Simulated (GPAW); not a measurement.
# GaP (P6_3mc) in GPAW: further runs

Aim: see how the results for GaP move with the level of theory and the settings. Levels: r2SCAN, PBE, BLYP+D3, SOGGA. Tasks: relaxation of cell and atoms, single point.

All numbers are computed with GPAW 26.7.0; they aren't measurements. Logs are shortened: lines on timing, memory, paths and dates and some standing lists are left out, and cuts for length are marked. The log counts tension as positive stress, the text compression.

## (1) Starting point

It takes space group P6_3mc (No. 186, hexagonal). The conventional cell has a = 3.842 Å, b = 3.842 Å, c = 6.333 Å, α = 90.00°, β = 90.00°, γ = 120.00°. Around Ga (site symmetry 3m) lie 4 P at 2.36 to 2.37 Å. P (site symmetry 3m) has 4 Ga at 2.36 to 2.37 Å as nearest neighbours.

Measurements of this composition are mostly on another form, of space group No. 216.

## (2) Relaxation of cell and atoms, r2SCAN

Input file run.py:

```python
from ase.filters import FrechetCellFilter
from ase.io import read, write
from ase.optimize import FIRE
from gpaw import GPAW, PW

atoms = read('GaP.cif')

calc = GPAW(mode=PW(600),
            xc='MGGA_X_R2SCAN+MGGA_C_R2SCAN',
            kpts={'size': (6, 6, 3), 'gamma': True},
            occupations={'name': 'fermi-dirac', 'width': 0.05},
            nbands=18,
            convergence={'density': 1e-06, 'energy': 1e-06, 'eigenstates': 1e-10},
            maxiter=150,
            txt='gpaw.txt')
atoms.calc = calc
opt = FIRE(FrechetCellFilter(atoms), trajectory='relax.traj', logfile='-')
done = opt.run(fmax=0.02, steps=100)
calc.write('gs.gpw')
write('result.traj', atoms)
print('Converged:', done)
print('Cell:', atoms.cell.cellpar().round(4))
print('Volume:', round(atoms.get_volume(), 4))
print(atoms.get_scaled_positions().round(5))
```

Input file GaP.cif:

```cif
data_GaP
_cell_length_a 3.84171888
_cell_length_b 3.84171888
_cell_length_c 6.33293273
_cell_angle_alpha 90.00000000
_cell_angle_beta 90.00000000
_cell_angle_gamma 120.00000000
_space_group_name_H-M_alt 'P6_3mc'
_space_group_name_Hall 'P 6c -2c'
_space_group_IT_number 186
loop_
_space_group_symop_operation_xyz
'x,y,z'
'x-y,x,z+1/2'
'-y,x-y,z'
'-x,-y,z+1/2'
'-x+y,-x,z'
'y,-x+y,z+1/2'
'y,x,z+1/2'
'x,x-y,z'
'x-y,-y,z+1/2'
'-y,-x,z'
'-x,-x+y,z+1/2'
'-x+y,y,z'
loop_
_atom_site_label
_atom_site_type_symbol
_atom_site_symmetry_multiplicity
_atom_site_Wyckoff_symbol
_atom_site_fract_x
_atom_site_fract_y
_atom_site_fract_z
_atom_site_occupancy
Ga1 Ga 2 b 0.3333333333 0.6666666667 0.0000544900 1
P1 P 2 b 0.3333333333 0.6666666667 0.3739455100 1
```

Potentials or basis: GPAW PAW data sets (gpaw-data 1.2.1), pw.

Command:

```sh
$ OMP_NUM_THREADS=1 python run.py
```

gpaw.txt:

```text
__  _  _
 | _ |_)|_||  |
 |__||  | ||/\| - 26.7.0

Input parameters:
  mode=PW(ecut=600.0),
  convergence={'density': 1e-06, 'energy': 1e-06, 'eigenstates': 1e-10},
  kpts=MonkhorstPack(size=(6, 6, 3), gamma=True),
  maxiter=150,
  nbands=18,
  occupations=Occupations(name='fermi-dirac', width=0.05),
  xc=XC(name='MGGA_X_R2SCAN+MGGA_C_R2SCAN')

Diagonalizing LCAO Hamiltonian
Converting LCAO to pw mode

            P

            Ga
        P

        Ga

Atoms  # Å, Bohr magnetons
|   | symbol |         x |        y |        z |    initial magnetic moments |
|---|--------|-----------|----------|----------|-----------------------------|
| 0 |     Ga | -0.000000 | 2.218017 | 0.000345 | ( 0.0000,  0.0000,  0.0000) |
| 1 |     Ga |  1.920859 | 1.109009 | 3.166811 | ( 0.0000,  0.0000,  0.0000) |
| 2 |      P | -0.000000 | 2.218017 | 2.368172 | ( 0.0000,  0.0000,  0.0000) |
| 3 |      P |  1.920859 | 1.109009 | 5.534638 | ( 0.0000,  0.0000,  0.0000) |

Unit cell  # Å
| periodic |         x |        y |        z |  lengths |     angles |
|----------|-----------|----------|----------|----------|------------|
|      yes |  3.841719 | 0.000000 | 0.000000 | 3.841719 |  90.000000 |
|      yes | -1.920859 | 3.327026 | 0.000000 | 3.841719 |  90.000000 |
|      yes |  0.000000 | 0.000000 | 6.332933 | 6.332933 | 120.000000 |

Number of symmetries: 6
Symmetry operations  # r_c * U_cc + t_c -> r_c
|   | kind |            matrix            |
|---|------|------------------------------|
| 0 |  σ   |  1, 1, 0,  0,-1, 0,  0, 0, 1 |
| 1 |  E   |  1, 0, 0,  0, 1, 0,  0, 0, 1 |
| 2 |  C3  |  0, 1, 0, -1,-1, 0,  0, 0, 1 |
| 3 |  σ   |  0,-1, 0, -1, 0, 0,  0, 0, 1 |
| 4 |  σ   | -1, 0, 0,  1, 1, 0,  0, 0, 1 |
| 5 |  C3  | -1,-1, 0,  1, 0, 0,  0, 0, 1 |

BZ-sampling:
  Number of BZ points: 108
  Number of IBZ points: 17
[... 186 lines left out ...]
Gap: 1.783 eV
Transition (v -> c):
  (s=0, k=0, n=7, [0.00, 0.00, 0.00]) -> (s=0, k=0, n=8, [0.00, 0.00, 0.00])
No difference between direct/indirect transitions

Stress tensor  # eV/Ang^3
|         x |         y |         z |
|-----------|-----------|-----------|
| -0.009485 |  0.000000 |  0.000000 |
|  0.000000 | -0.009485 | -0.000000 |
|  0.000000 | -0.000000 | -0.009234 |

Forces  # eV/Ang
|        x |        y |        z |
|----------|----------|----------|
|  0.00000 |  0.00000 |  0.01038 |  # Ga   0
| -0.00000 | -0.00000 |  0.01038 |  # Ga   1
|  0.00000 |  0.00000 | -0.01031 |  # P    2
| -0.00000 | -0.00000 | -0.01031 |  # P    3

Interpolating wave functions to new cell

            P

            Ga
        P

        Ga

Atoms  # Å, Bohr magnetons
|   | symbol |         x |        y |        z |    initial magnetic moments |
|---|--------|-----------|----------|----------|-----------------------------|
| 0 |     Ga | -0.000000 | 2.219082 | 0.000449 | ( 0.0000,  0.0000,  0.0000) |
| 1 |     Ga |  1.921781 | 1.109541 | 3.168395 | ( 0.0000,  0.0000,  0.0000) |
| 2 |      P | -0.000000 | 2.219082 | 2.369175 | ( 0.0000,  0.0000,  0.0000) |
| 3 |      P |  1.921781 | 1.109541 | 5.537121 | ( 0.0000,  0.0000,  0.0000) |
[... 479 lines left out ...]
        Ga

Atoms  # Å, Bohr magnetons
|   | symbol |         x |        y |        z |    initial magnetic moments |
|---|--------|-----------|----------|----------|-----------------------------|
| 0 |     Ga | -0.000000 | 2.223927 | 0.000815 | ( 0.0000,  0.0000,  0.0000) |
| 1 |     Ga |  1.925977 | 1.111964 | 3.175543 | ( 0.0000,  0.0000,  0.0000) |
| 2 |      P | -0.000000 | 2.223927 | 2.373887 | ( 0.0000,  0.0000,  0.0000) |
| 3 |      P |  1.925977 | 1.111964 | 5.548616 | ( 0.0000,  0.0000,  0.0000) |

Unit cell  # Å
| periodic |         x |         y |        z |  lengths |     angles |
|----------|-----------|-----------|----------|----------|------------|
|      yes |  3.851955 | -0.000000 | 0.000000 | 3.851955 |  90.000000 |
|      yes | -1.925977 |  3.335891 | 0.000000 | 3.851955 |  90.000000 |
|      yes |  0.000000 |  0.000000 | 6.349458 | 6.349458 | 120.000000 |

Number of symmetries: 6
Symmetry operations  # r_c * U_cc + t_c -> r_c
|   | kind |            matrix            |
|---|------|------------------------------|
| 0 |  σ   |  1, 1, 0,  0,-1, 0,  0, 0, 1 |
| 1 |  E   |  1, 0, 0,  0, 1, 0,  0, 0, 1 |
| 2 |  C3  |  0, 1, 0, -1,-1, 0,  0, 0, 1 |
| 3 |  σ   |  0,-1, 0, -1, 0, 0,  0, 0, 1 |
| 4 |  σ   | -1, 0, 0,  1, 1, 0,  0, 0, 1 |
| 5 |  C3  | -1,-1, 0,  1, 0, 0,  0, 0, 1 |

BZ-sampling:
  Number of BZ points: 108
  Number of IBZ points: 17
[... 214 lines left out ...]
        Ga

Atoms  # Å, Bohr magnetons
|   | symbol |         x |        y |        z |    initial magnetic moments |
|---|--------|-----------|----------|----------|-----------------------------|
| 0 |     Ga | -0.000000 | 2.227267 | 0.000934 | ( 0.0000,  0.0000,  0.0000) |
| 1 |     Ga |  1.928870 | 1.113634 | 3.180393 | ( 0.0000,  0.0000,  0.0000) |
| 2 |      P | -0.000000 | 2.227267 | 2.377308 | ( 0.0000,  0.0000,  0.0000) |
| 3 |      P |  1.928870 | 1.113634 | 5.556766 | ( 0.0000,  0.0000,  0.0000) |

Unit cell  # Å
| periodic |         x |         y |        z |  lengths |     angles |
|----------|-----------|-----------|----------|----------|------------|
|      yes |  3.857740 | -0.000000 | 0.000000 | 3.857740 |  90.000000 |
|      yes | -1.928870 |  3.340901 | 0.000000 | 3.857740 |  90.000000 |
|      yes |  0.000000 |  0.000000 | 6.358917 | 6.358917 | 120.000000 |

Number of symmetries: 6
Symmetry operations  # r_c * U_cc + t_c -> r_c
|   | kind |            matrix            |
|---|------|------------------------------|
| 0 |  σ   |  1, 1, 0,  0,-1, 0,  0, 0, 1 |
| 1 |  E   |  1, 0, 0,  0, 1, 0,  0, 0, 1 |
| 2 |  C3  |  0, 1, 0, -1,-1, 0,  0, 0, 1 |
| 3 |  σ   |  0,-1, 0, -1, 0, 0,  0, 0, 1 |
| 4 |  σ   | -1, 0, 0,  1, 1, 0,  0, 0, 1 |
| 5 |  C3  | -1,-1, 0,  1, 0, 0,  0, 0, 1 |

BZ-sampling:
  Number of BZ points: 108
  Number of IBZ points: 17
[... 187 lines left out ...]
Gap: 1.746 eV
Transition (v -> c):
  (s=0, k=0, n=7, [0.00, 0.00, 0.00]) -> (s=0, k=0, n=8, [0.00, 0.00, 0.00])
No difference between direct/indirect transitions

Stress tensor  # eV/Ang^3
|         x |         y |         z |
|-----------|-----------|-----------|
| -0.002014 |  0.000000 |  0.000000 |
|  0.000000 | -0.002014 | -0.000000 |
|  0.000000 |  0.000000 | -0.002160 |

Forces  # eV/Ang
|        x |        y |        z |
|----------|----------|----------|
|  0.00000 | -0.00000 | -0.00755 |  # Ga   0
| -0.00000 |  0.00000 | -0.00755 |  # Ga   1
|  0.00000 | -0.00000 |  0.00761 |  # P    2
| -0.00000 |  0.00000 |  0.00762 |  # P    3

Interpolating wave functions to new cell

            P

            Ga
        P

        Ga

Atoms  # Å, Bohr magnetons
|   | symbol |         x |        y |        z |    initial magnetic moments |
|---|--------|-----------|----------|----------|-----------------------------|
| 0 |     Ga | -0.000000 | 2.230827 | 0.000861 | ( 0.0000,  0.0000,  0.0000) |
| 1 |     Ga |  1.931953 | 1.115413 | 3.185423 | ( 0.0000,  0.0000,  0.0000) |
| 2 |      P | -0.000000 | 2.230827 | 2.381203 | ( 0.0000,  0.0000,  0.0000) |
| 3 |      P |  1.931953 | 1.115413 | 5.565765 | ( 0.0000,  0.0000,  0.0000) |
[... 192 lines left out ...]
|          2 |        -2.163 |     2.000 |
|          3 |         3.407 |     2.000 |
|          4 |         3.407 |     2.000 |
|          5 |         4.482 |     2.000 |
[... 8 lines left out ...]
|         14 |        10.578 |     0.000 |
|         15 |        12.995 |     0.000 |
|        ... |               |           |
|         17 |        13.595 |     0.000 |

Gap: 1.731 eV
Transition (v -> c):
  (s=0, k=0, n=7, [0.00, 0.00, 0.00]) -> (s=0, k=0, n=8, [0.00, 0.00, 0.00])
No difference between direct/indirect transitions

Stress tensor  # eV/Ang^3
|        x |         y |        z |
|----------|-----------|----------|
| 0.000673 | -0.000000 | 0.000000 |
| 0.000000 |  0.000673 | 0.000000 |
| 0.000000 |  0.000000 | 0.000626 |

Forces  # eV/Ang
|        x |       y |        z |
|----------|---------|----------|
| -0.00000 | 0.00000 | -0.00753 |  # Ga   0
|  0.00000 | 0.00000 | -0.00753 |  # Ga   1
| -0.00000 | 0.00000 |  0.00759 |  # P    2
|  0.00000 | 0.00000 |  0.00759 |  # P    3

# Writing to gs.gpw (mode='')
```

It took 8 min on 1 thread of Arm Neoverse V1, shared host; peak memory 0.52 GiB.

Results:

| Quantity | Value |
| --- | --- |
| Free energy | -40.0004 eV |
| Relaxed volume | 20.59 Å³/atom |
| Relaxed cell | a = 3.864 Å, b = 3.864 Å, c = 6.369 Å, α = 90.00°, β = 90.00°, γ = 120.00° |
| Space group after relaxing (to 0.05 Å) | P6_3mc (No. 186) |
| Energy gained by relaxing | 1.6 meV/atom |
| Ionic steps | 6 |
| Pressure after relaxing | -0.1 GPa |
| Largest force after relaxing | 0.008 eV/Å |
| Band gap on the k mesh | 1.73 eV, direct |

Forces on the atoms (eV/Å):
```
Ga   0.000  0.000 -0.008
Ga   0.000  0.000 -0.008
P    0.000  0.000  0.008
P    0.000  0.000  0.008
```

Step by step:
| step | energy change (eV) | largest force (eV/Å) | pressure (GPa) | volume (Å³) |
| --- | --- | --- | --- | --- |
| 1 | 0.0000 | 0.0104 | 1.51 | 80.94 |
| 2 | -0.0011 | 0.0074 | 1.37 | 81.06 |
| 3 | -0.0028 | 0.0023 | 1.11 | 81.28 |
| 4 | -0.0046 | 0.0034 | 0.75 | 81.59 |
| 5 | -0.0059 | 0.0076 | 0.33 | 81.96 |
| 6 | -0.0062 | 0.0076 | -0.11 | 82.35 |

Final structure:
```
CELL_PARAMETERS angstrom
3.86391 0.00000 0.00000
-1.93195 3.34624 0.00000
0.00000 0.00000 6.36912
ATOMIC_POSITIONS crystal
Ga 0.33333 0.66667 0.00014
Ga 0.66667 0.33333 0.50014
P 0.33333 0.66667 0.37387
P 0.66667 0.33333 0.87387
```

Levels at points of the mesh, in eV from the valence-band top:
```
           k point  band 4  band 5  band 6  band 7  band 8  band 9  band 10  band 11  band 12  band 13
(0.00, 0.00, 0.00)   -1.27   -1.27   -0.19    0.00    0.00    1.73     2.28     3.97     3.97     4.37
(0.50, 0.50, 0.00)   -5.76   -4.24   -2.79   -2.48   -1.23    1.83     3.25     4.11     4.98     6.25
```

Caveat: the data sets keep Ga 3d, Li 1s and Be 1s frozen, and some such compounds lay over 1.5 % in volume off other programs; the real-space grid changes only in steps as the cell moves; the PAW data sets were made with another functional, which shifts forces and pressure a little; an odd mesh through Γ misses points on the zone boundary, where band edges often lie.

(Part 1 of 2 ends here.)
